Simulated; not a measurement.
Polymorphs and borrowed structures of Cs3Sb

Cs3Sb was placed in 5 structures, taken from a database of computed structures, borrowed from other compounds or built from prototypes, and relaxed with PBEsol and then r2SCAN+rVV10 in a PAW code, symmetry kept. Energies are static, from a final single point; gaps are the least over its mesh and special points. Computed values for non-magnetic cells; some structures come from databases, others from prototypes and may be hypothetical.

```
                        start  ends in  volume (Å³/atom)  energy, r2SCAN+rVV10 (meV/atom)  gap, r2SCAN+rVV10 (eV)     shaken (PBEsol)
          V3Si type (No. 223)    Pm-3n             47.90                               32                    1.30  returns (16 atoms)
                    BiF3 type    Fm-3m             46.82                                0                    1.33   returns (8 atoms)
          Li3Mg type (No. 44)    Fm-3m             46.82                                0                    1.33   returns (8 atoms)
database cell Fm-3m (4 atoms)    Fm-3m             46.83                                0                    1.34   returns (8 atoms)
         Cu3Au type (No. 221)    Pm-3m             48.06                              168                   metal   returns (8 atoms)
```
Energies count from the lowest cell; the last column tells what a randomly displaced small cell does when relaxed without symmetry, which tests only the distortions that fit it.

Of the symmetric cells the lowest is the one started from database cell Fm-3m (4 atoms), which ends in Fm-3m (No. 225), 32 meV an atom below the next (V3Si type (No. 223)). Other structures, not tried here, could lie lower.

The start from BiF3 type, Li3Mg type (No. 44) relaxes into the same structure as database cell Fm-3m (4 atoms).

The cells in order of energy (the first three):
- database cell Fm-3m (4 atoms): Fm-3m, 46.83 Å³ an atom. Cs is surrounded by 4 Sb at 3.93 Å and 4 Cs at 3.93 Å; Cs is surrounded by 8 Cs at 3.93 Å; Sb is surrounded by 8 Cs at 3.93 Å.
- V3Si type (No. 223): Pm-3n, 47.90 Å³ an atom. Cs has 2 Cs at 3.63 Å and 4 Sb at 4.06 Å; Sb has 12 Cs at 4.06 Å.
- Cu3Au type (No. 221): Pm-3m, 48.06 Å³ an atom. Around Cs lie 8 Cs at 4.08 Å and 4 Sb at 4.08 Å; around Sb lie 12 Cs at 4.08 Å.

The lowest symmetric cell:
```xyz
4
Lattice="0.0000 4.5413 4.5413 4.5413 0.0000 4.5413 4.5413 4.5413 0.0000" Properties=species:S:1:pos:R:3 pbc="T T T"
Cs    6.8119    6.8119    6.8119
Cs    2.2706    2.2706    2.2706
Cs    4.5413    4.5413    4.5413
Sb    0.0000    0.0000    0.0000
```

No spin-orbit coupling is included; it can move band edges with weight on the heavy atoms by tenths of an eV.

Wall times: r2SCAN+rVV10 single point (5 runs, 4 to 8 atoms), 12 to 44 s each on 2 threads; r2SCAN+rVV10 relaxation (5 runs, 4 to 8 atoms), 28 s to 1.9 min each on 2 threads; PBEsol relaxation (10 runs, 4 to 16 atoms), 4.1 s to 4.1 min each on 2 threads, plus one NVIDIA H100 GPU for one of the runs. They ran on 2 threads of various AMD EPYC and Arm Neoverse processors, plus one NVIDIA H100 GPU for one of the runs. Launch command of the longest: `dft run input.yaml --threads 2 --pin off --max-ram 2211MiB --backend cpu --events-out ev --progress --plain --runs-dir out`. This isn't a like-for-like benchmark. The hosts were shared, and the program was a development build.
